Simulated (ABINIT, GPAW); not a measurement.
This is a calculation of TaF3 for ABINIT 10.8.3 (patched build). Atoms were shifted at random by some hundredths of an Å from the given cell, which wasn't relaxed again for these runs. 

File run.abi:

```
# Pseudopotentials
pp_dirpath "./"
pseudos "Ta.upf, F.upf"

# Structure
acell 3*1.0
rprim
     7.3721995574     0.0000000000     0.0000000000
     0.0000000000     7.3721995574     0.0000000000
     0.0000000000     0.0000000000     7.3721995574
ntypat 2
znucl 73 9
natom 4
typat 1 2 2 2
xred
    -0.0116000000    -0.0071340000    -0.0014790000
    -0.0018470000    -0.0108360000     0.5063650000
    -0.0039340000     0.5067450000     0.0090980000
     0.4914150000    -0.0151710000     0.0077100000
chkprim 0
chksymtnons 0
tolsym 1.0e-6

# Plane-wave basis
ecut 42.0

# k points
kptopt 1
ngkpt 7 7 7
nshiftk 1
shiftk 0.0 0.0 0.0

# Exchange and correlation
ixc -116133

# Bands and occupations
nband 21
occopt 3
tsmear 0.00183747

# SCF cycle
nstep 100
tolvrs 1.0e-10

# Output
iomode 3
prtwf 0
prtden 0
prteig 0
prtebands 0
```

Potentials or basis: PseudoDojo NC SR PBEsol v0.4.1 standard.

Command:

```console
$ abinit run.abi > log 2>&1
```

Q: What does the same run look like in GPAW 26.7.0 (ASE script)? Potentials or basis there: PAW data sets generated for this functional, cutoff 800 eV.

A: As run (cutoffs and basis follow the program's own potentials, and thresholds, step limits or extra output files can differ):

run.py

```python
from ase import Atoms
from ase.dft.bandgap import bandgap
from ase.io import write
from ase.units import GPa
from gpaw import GPAW, PW, setup_paths

setup_paths.insert(0, '.')

atoms = Atoms(['Ta', 'F', 'F', 'F'],
              cell=[[3.9012, 0.0, 0.0],
                    [0.0, 3.9012, 0.0],
                    [0.0, 0.0, 3.9012]],
              scaled_positions=[[-0.0116, -0.007134, -0.001479],
                                [-0.001847, -0.010836, 0.506365],
                                [-0.003934, 0.506745, 0.009098],
                                [0.491415, -0.015171, 0.00771]],
              pbc=True)

calc = GPAW(mode=PW(800),
            xc='PBEsol',
            kpts={'size': (7, 7, 7), 'gamma': True},
            occupations={'name': 'fermi-dirac', 'width': 0.05},
            nbands=31,
            convergence={'density': 1e-05, 'energy': 1e-05},
            maxiter=150,
            txt='gpaw.txt')
atoms.calc = calc
energy = atoms.get_potential_energy()
forces = atoms.get_forces()
stress = atoms.get_stress()
calc.write('gs.gpw')
write('result.traj', atoms)
print(f'Energy: {energy:.6f} eV')
print('Forces (eV/A):')
print(forces.round(4))
print('Stress (GPa):', (stress / GPa).round(3))
print('Fermi level:', round(calc.get_fermi_level(), 4), 'eV')
print(f'Gap: {bandgap(calc)[0]:.4f} eV, direct: {bandgap(calc, direct=True)[0]:.4f} eV')
```

Potentials or basis: PAW data sets generated in the run's folder for this functional, pw.

Command:

```console
$ gpaw-setup -f PBEsol F Ta
$ OMP_NUM_THREADS=1 python run.py
```

Both were run:

|  | ABINIT | GPAW |
| --- | --- | --- |
| Pressure | 19.8 GPa | 19.8 GPa |
| Largest force | 2.140 eV/Å | 2.242 eV/Å |

The cell lies far from this level's equilibrium.

Pressure is positive in compression.

Wall times with 4 atoms in the input: PBEsol single point in GPAW, 4.3 min, on one thread of Arm Neoverse V2. The times give a sense of scale. The hosts were shared with other jobs.
